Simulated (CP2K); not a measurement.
Wanted: the native input for a CP2K 2026.2 run.

```yaml
Task: band structure
Functional: PBEsol
Potentials_or_basis: POTENTIAL_UZH Pd GTH-PBE-q18, Ti GTH-PBE-q12; TZVP-MOLOPT-PBE-GTH basis
Density_cutoff: 6803 eV
k_mesh: 9 × 9 × 7
Occupations: fermi-dirac, width 0.0259 eV
Spin: no spin polarisation
SCF_solver: diagonalisation with k points
Quickstep_method: GPW
EPS_DEFAULT: 1.0E-9
EPS_SCF: 1.0E-6
MAX_SCF: 100
SCF_GUESS: ATOMIC
k_points_reduced_by_the_point_group: yes
Mesh_centred_on_Gamma: yes
CHOLESKY: OFF
EPS_EIGVAL: 1.0E-7
MIXING_METHOD: BROYDEN_MIXING
MIXING_ALPHA: 0.4
NBUFFER: 8
NGRIDS: 4
Basis_sets: Pd TZVP-MOLOPT-PBE-GTH-q18, Ti TZVP-MOLOPT-PBE-GTH-q12
Potentials: Pd GTH-PBE-q18 of POTENTIAL_UZH, Ti GTH-PBE-q12 of POTENTIAL_UZH
ADDED_MOS: "[16]"
Points_a_segment_of_the_path_NPOINTS: 6
Bands_added_on_the_path: 2
REL_CUTOFF_Ry: 60 Ry
MIXING_BETA_1/bohr: 1.5 1/bohr
CUTOFF_of_the_grids: 500 Ry
```

Crystal: TiPd.

```xyz
2
Lattice="2.8147 0.0000 0.0000 0.0000 2.8147 0.0000 0.0000 0.0000 3.8658" Properties=species:S:1:pos:R:3 pbc="T T T"
Pd    1.4074    1.4074    1.9329
Ti    0.0000    0.0000    0.0000
```

The cell comes from a database or a generator and needn't be the stable form of this composition.

These files were run (other wordings do the same):

tipd_bands.inp

```
&GLOBAL
  PROJECT tipd_bands
  RUN_TYPE ENERGY_FORCE
  PRINT_LEVEL LOW
&END GLOBAL
&FORCE_EVAL
  METHOD QS
  STRESS_TENSOR ANALYTICAL
  &DFT
    BASIS_SET_FILE_NAME BASIS_MOLOPT_UZH
    POTENTIAL_FILE_NAME POTENTIAL_UZH
    &MGRID
      CUTOFF 500
      REL_CUTOFF 60
      NGRIDS 4
    &END MGRID
    &QS
      METHOD GPW
      EPS_DEFAULT 1.0E-9
    &END QS
    &KPOINTS
      SCHEME MONKHORST-PACK 9 9 7
      GAMMA_CENTERED T
      SYMMETRY T
      SYMMETRY_BACKEND SPGLIB
    &END KPOINTS
    &SCF
      SCF_GUESS ATOMIC
      EPS_SCF 1.0E-6
      MAX_SCF 100
      ADDED_MOS 16
      CHOLESKY OFF
      EPS_EIGVAL 1.0E-7
      &DIAGONALIZATION ON
        ALGORITHM STANDARD
      &END DIAGONALIZATION
      &MIXING ON
        METHOD BROYDEN_MIXING
        ALPHA 0.4
        BETA 1.5
        NBUFFER 8
      &END MIXING
      &SMEAR ON
        METHOD FERMI_DIRAC
        ELECTRONIC_TEMPERATURE [K] 300.557
      &END SMEAR
    &END SCF
    &XC
      &XC_FUNCTIONAL
        &GGA_X_PBE_SOL
        &END GGA_X_PBE_SOL
        &GGA_C_PBE_SOL
        &END GGA_C_PBE_SOL
      &END XC_FUNCTIONAL
    &END XC
    &PRINT
      &KPOINTS ON
      &END KPOINTS
      &MULLIKEN ON
      &END MULLIKEN
      &MO ON
        ENERGIES T
        OCCUPATION_NUMBERS T
        &EACH
          QS_SCF 0
        &END EACH
        ADD_LAST NUMERIC
      &END MO
      &BAND_STRUCTURE
        FILE_NAME bands.bs
        ADDED_MOS 2
        &KPOINT_SET
          UNITS B_VECTOR
          NPOINTS 6
          SPECIAL_POINT GAMMA 0.00000000 0.00000000 0.00000000
          SPECIAL_POINT X 0.00000000 0.50000000 0.00000000
          SPECIAL_POINT M 0.50000000 0.50000000 0.00000000
          SPECIAL_POINT GAMMA 0.00000000 0.00000000 0.00000000
          SPECIAL_POINT Z 0.00000000 0.00000000 0.50000000
          SPECIAL_POINT R 0.00000000 0.50000000 0.50000000
          SPECIAL_POINT A 0.50000000 0.50000000 0.50000000
          SPECIAL_POINT Z 0.00000000 0.00000000 0.50000000
        &END KPOINT_SET
        &KPOINT_SET
          UNITS B_VECTOR
          NPOINTS 6
          SPECIAL_POINT X 0.00000000 0.50000000 0.00000000
          SPECIAL_POINT R 0.00000000 0.50000000 0.50000000
        &END KPOINT_SET
        &KPOINT_SET
          UNITS B_VECTOR
          NPOINTS 6
          SPECIAL_POINT M 0.50000000 0.50000000 0.00000000
          SPECIAL_POINT A 0.50000000 0.50000000 0.50000000
        &END KPOINT_SET
      &END BAND_STRUCTURE
    &END PRINT
  &END DFT
  &SUBSYS
    &CELL
      ABC 2.8147090400 2.8147090400 3.8657642400
      ALPHA_BETA_GAMMA 90.0000000000 90.0000000000 90.0000000000
      PERIODIC XYZ
    &END CELL
    &COORD
      Pd  1.4073545200 1.4073545200 1.9328821200
      Ti  0.0000000000 0.0000000000 0.0000000000
    &END COORD
    &KIND Pd
      BASIS_SET TZVP-MOLOPT-PBE-GTH-q18
      POTENTIAL GTH-PBE-q18
    &END KIND
    &KIND Ti
      BASIS_SET TZVP-MOLOPT-PBE-GTH-q12
      POTENTIAL GTH-PBE-q12
    &END KIND
    &PRINT
      &ATOMIC_COORDINATES ON
      &END ATOMIC_COORDINATES
      &CELL ON
      &END CELL
    &END PRINT
  &END SUBSYS
  &PRINT
    &FORCES ON
    &END FORCES
    &STRESS_TENSOR ON
    &END STRESS_TENSOR
  &END PRINT
&END FORCE_EVAL
```

Potentials or basis: POTENTIAL_UZH Pd GTH-PBE-q18, Ti GTH-PBE-q12; TZVP-MOLOPT-PBE-GTH basis.

The run is started by

```bash
$ OMP_NUM_THREADS=1 cp2k.psmp -i tipd_bands.inp -o tipd_bands.out
```

It gave:

- Pressure: -3.3 GPa
- Band gap on the k mesh: none (metal or under the smearing width)
- Mulliken charges: Pd -0.28; Ti +0.28 e

Caveat: Mulliken charges move with the basis; the potentials were made for another functional, which shifts forces and pressure; the basis of atomic orbitals isn't converged, which shifts pressures, moduli and gaps.

Wall time 100 s on 1 thread of Arm Neoverse V2, with other jobs on the host, peak memory 0.36 GiB.
